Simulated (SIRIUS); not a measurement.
# CsBr under changes of volume

One of the cells (49.070 Å³/atom); the others are scaled copies at fixed shape and fractional positions:

```
Cs Br
1.0
     0.00000    3.66104    3.66104
     3.66104    0.00000    3.66104
     3.66104    3.66104    0.00000
Cs Br
1 1
Cartesian
  0.0000 0.0000 0.0000
  3.6610 3.6610 3.6610
```

The cell comes from a database or a generator and needn't be the stable form of this composition.

* Program: SIRIUS 7.12.0
* Functional: WC
* Potentials or basis: all-electron FP-LAPW
* Cutoff: 170 eV
* Basis: apw+lo standard
* k mesh: 6 × 6 × 6
* Occupations: gaussian, width 0.1 eV
* Spin: no spin polarisation

```tsv
volume (Å³/atom)	energy over the lowest point (meV/atom)	gap on the mesh (eV)
46.125	?	?
47.107	0.00	4.42
48.088	1.06	4.37
49.070	3.33	4.34
50.051	6.80	4.30
51.032	11.17	4.26
52.014	16.44	4.23
```

Q: What does the run at 46.125 Å³/atom give?

A: Energy over the lowest point 0.42 meV/atom; gap on the mesh 4.46 eV.

Worked out: A Birch-Murnaghan fit of order 3 (a polynomial in V^(-2/3)) to the other rows has its minimum at 46.87 Å³/atom, just outside them, with B0 = V·E''(V) = 11.6 GPa and B' = 5.2. It gives 0.41 meV/atom at 46.125 Å³/atom, against the run's 0.42. A straight line through the other rows of the gap, of slope -1.9 eV per unit of ln V (its deformation potential), extrapolates to 4.46 eV, against the run's 4.46.

Energies are extrapolated to zero smearing.

Caveats: spin-orbit coupling is left out, which moves the levels of the heavy elements.

Timing: 7 timed runs behind this (WC equation of state; inputs of 2 atoms) took 87 s to 1.7 min of wall time each (median 96 s), on one thread of Arm Neoverse V1. The hosts were shared, so the times are rough.
